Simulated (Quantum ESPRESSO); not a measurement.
Runs of Quantum ESPRESSO 7.5 on MgSe. It takes space group F-43m (No. 216, cubic). The conventional cell has a = 5.938 Å, b = 5.938 Å, c = 5.938 Å, α = 90.00°, β = 90.00°, γ = 90.00°. Around Se (site symmetry -43m) lie 4 Mg at 2.57 Å. Around Mg (site symmetry -43m) lie 4 Se at 2.57 Å. The cell comes from a database or a generator and needn't be the stable form of this composition.

```csv
level,ASE optimiser,rVV10 parameter b,dispersion computed by,gap on the mesh (eV),pressure (GPa),relaxed volume (Å³/atom)
PBEsol+rVV10,LBFGS,6.3,-,2.48,0.0,(b)
PBEsol+D3(BJ),LBFGS,-,-,2.64,0.0,25.39
PBEsol,FIRE,-,-,(a),0.0,-
PBEsol+D3,BFGS,-,-,2.64,0.0,25.44
PBEsol+D4,BFGS,-,dftd4 4.3.1 through ASE,2.59,0.0,25.71
```

Alike in all rows: task relaxation of cell and atoms; potentials or basis PseudoDojo 0.4.1 SR PBE standard; no spin polarisation; cell relaxed; k mesh 8 × 8 × 8; cutoff (eV) 1170; smearing fermi-dirac 0.05 eV.

Q: Fill in the values left out.

A: (a) 2.52; (b) 25.50.

Caveats: the potentials were made for another functional, which shifts forces and pressure; rVV10's parameter b was fitted to another functional (some runs); the relaxation stopped at its first step, so nothing moved (some runs).

A k mesh can miss the band edges, and the runs leave out spin-orbit coupling on Se.

Timing: 5 timed runs behind this (inputs of 2 atoms) took 88 s to 5.1 min of wall time each (median 4.9 min), on 2 MPI ranks of AMD EPYC (Zen 3). Of these: PBEsol cell relaxation, 88 s; PBEsol+D3 cell relaxation, 4.9 min; PBEsol+D4 cell relaxation, 5 min; PBEsol+D3(BJ) cell relaxation, 5.1 min. The times give a sense of scale, and aren't a controlled comparison. The hosts were shared with other jobs.
